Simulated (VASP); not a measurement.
MgF2, 3 atoms in the cell. It takes space group Amm2 (No. 38, orthorhombic). Conventional cell: a = 3.245 Å, b = 2.831 Å, c = 6.991 Å, α = 90.00°, β = 90.00°, γ = 90.00°. Mg (site symmetry mm2) is surrounded by 7 F at 2.01 to 2.18 Å. Around F (site symmetry mm2) lie 3 Mg at 2.01 to 2.05 Å. F (site symmetry mm2) has 4 Mg at 2.18 Å and 2 F at 2.45 Å as nearest neighbours. The cell comes from a database or a generator and needn't be the stable form of this composition.

```yaml
Program: VASP 6.6.1
Task: single point
Functional: HSE(alpha, omega)
Potentials_or_basis: VASP PAW PBE potentials, release 64 (Mg, F)
Cutoff: 520 eV
k_mesh: 4 × 5 × 5
Occupations: fermi-dirac, width 0.05 eV
Spin: no spin polarisation
Screening_parameter: 0.15
Grid_for_exact_exchange_PRECFOCK: Fast
Further_INCAR_settings: ALGO = Normal; EDIFF = 1e-06
```

Potentials or basis: VASP PAW PBE potentials, release 64 (Mg, F).

Launch:

```console
$ cat potpaw_PBE.64/Mg/POTCAR potpaw_PBE.64/F/POTCAR > POTCAR
$ cp INCAR.step1 INCAR
$ mpirun -np 1 vasp_std > vasp.out
$ cp INCAR.step2 INCAR
$ mpirun -np 1 vasp_std > vasp.out
```

Hardware: 1 thread of Intel(R) Xeon(R) Platinum 8488C (Sapphire Rapids), with other jobs on the host.

Question: How long does it take, and how much memory?

Answer: Run time: 4.4 min on 1 thread of Intel(R) Xeon(R) Platinum 8488C (Sapphire Rapids), with other jobs on the host, peak memory 0.25 GiB. Counts: scf iterations 9, k points 27.
